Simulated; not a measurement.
How far is PAW off for CsO$_{2}$?

```
Cs O
1.0
    -2.23850    2.23850    3.71175
     2.23850   -2.23850    3.71175
     2.23850    2.23850   -3.71175
Cs O
1 2
Direct
  0.00000 0.00000 0.00000
  0.41890 0.41890 0.00000
  0.58110 0.58110 0.00000
```

Atom numbers follow the list: Cs1, O2, O3.

The geometry is COD entry 1537129, unchecked; take it as a test cell. The listed cell was then made from it by scaling, straining or moving an atom.

Spin–orbit coupling is left out, though it moves levels of the heavy atoms by tenths of an eV or more.

Levels of theory: DFT, PBEsol, PAW with the program's default frozen-core files, scalar-relativistic; DFT, PBEsol, all-electron LAPW, scalar-relativistic.

For PAW: a Γ-centred 8×8×8 k mesh, Fermi–Dirac smearing of 0.03 eV, cutoff 420 eV, no spin polarisation; the PAW files were made with PBE, and the program remakes their frozen cores for this functional. LAPW targets a basis error of 0.5 meV/atom. The runs share mesh, smearing and spin set-up. Plane-wave (PAW) pressures include the program's estimate of the Pulay term.

Stress and pressure are positive in compression.

PAW results:

```
             quantity     PAW
       pressure (GPa)    4.40
      stress xx (GPa)   -1.75
      stress zz (GPa)   16.69
force on O2, z (eV/Å)  -7.586
```

(1) What does LAPW (all electrons) give for the same quantities?

Answers

(1) 
```
             quantity    LAPW
       pressure (GPa)    4.55
      stress xx (GPa)   -1.76
      stress zz (GPa)   17.16
force on O2, z (eV/Å)  -7.774
```

Of two timed runs behind this (inputs of 3 atoms), the shorter took 3.4 s of wall time and the longer 2.9 min, on one thread of Intel Xeon 6975P-C (Granite Rapids). Launch command: `dft run input.yaml --threads 1 --pin off --max-ram 4096MiB --backend cpu --events-out ev --progress --plain --runs-dir out`. The hosts were shared, so the times are rough. The program was a development build.
